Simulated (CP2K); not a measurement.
Runs of CP2K 2026.2 on Ac2O3. The structure is trigonal, space group P-3m1 (No. 164). The conventional cell has a = 4.080 Å, b = 4.080 Å, c = 6.300 Å, α = 90.00°, β = 90.00°, γ = 120.00°. Ac (site symmetry 3m) has 7 O at 2.49 to 2.78 Å as nearest neighbours. Around O (site symmetry 3m) lie 4 Ac at 2.49 to 2.50 Å. Around O (site symmetry -3m) lie 6 Ac at 2.78 Å. 

```tsv
task	level	potentials or basis	cell	k mesh	smearing	EPS_DEFAULT	k points reduced by the point group	NGRIDS	CUTOFF of the grids	points a segment of the path (NPOINTS)	gap on the mesh (eV)	pressure (GPa)	largest force (eV/Å)
band structure	PBE+rVV10	AcPP1_POTENTIALS Ac GTH-PBE-q11; POTENTIAL_UZH O GTH-PBE-q6; DZVP-MOLOPT-GTH, ccGRB-D basis	as given	6 × 6 × 4	fermi-dirac 0.1 eV	1.0E-9	yes	4	500 Ry	6	(a)	-0.3	1.65
single point	BLYP	AcPP1_POTENTIALS Ac GTH-PBE-q11; GTH_POTENTIALS O GTH-BLYP-q6; DZVP-MOLOPT-GTH, DZVP-MOLOPT-SR-GTH basis	as given	6 × 6 × 4	fermi-dirac 0.05 eV	1.0E-9	-	5	600 Ry	-	3.50	4.7	1.68
single point	BLYP	AcPP1_POTENTIALS Ac GTH-PBE-q11; GTH_POTENTIALS O GTH-BLYP-q6; DZVP-MOLOPT-GTH, DZVP-MOLOPT-SR-GTH basis	as given	6 × 6 × 4	fermi-dirac 0.05 eV	1.0E-9	yes	5	600 Ry	-	3.50	4.7	-
single point	PBE	AcPP1_POTENTIALS Ac GTH-PBE-q11; POTENTIAL_UZH O GTH-PBE-q6; DZVP-MOLOPT-GTH, TZVP-MOLOPT-PBE-GTH basis	atoms moved at random, drawn with an rms of 0.05 Å	8 × 8 × 4	fermi-dirac 0.05 eV	1.0E-10	yes	4	600 Ry	-	3.52	1.5	1.30
```

Alike in all rows: no spin polarisation.

Task: Estimate the missing entries.

Result: (a) 3.39.

Caveats: spin-orbit coupling is left out, which moves the levels of the heavy elements; the basis of atomic orbitals isn't converged, which shifts pressures, moduli and gaps; the potentials were made for another functional, which shifts forces and pressure (some runs); forces of over 1 eV/Å show positions far from the minimum, so gaps and moduli don't describe the material at rest (some runs); the forces don't sum to zero, a sign of grid noise (some runs).

A k mesh can miss the band edges, and the runs leave out spin-orbit coupling on Ac.

Run times: 4 timed runs behind this (inputs of 5 atoms) took 73 s to 2.8 min of wall time each, on 2 threads of Arm Neoverse V1 or Intel Xeon 6975P-C (Granite Rapids). Of these: BLYP single point (2 runs), 73 to 95 s each; PBE single point, 2.8 min. Launch command of the longest: `OMP_NUM_THREADS=2 cp2k.psmp -i ac2o3_scf.inp -o ac2o3_scf.out`. This isn't a like-for-like benchmark. The hosts were shared, so the times are rough.
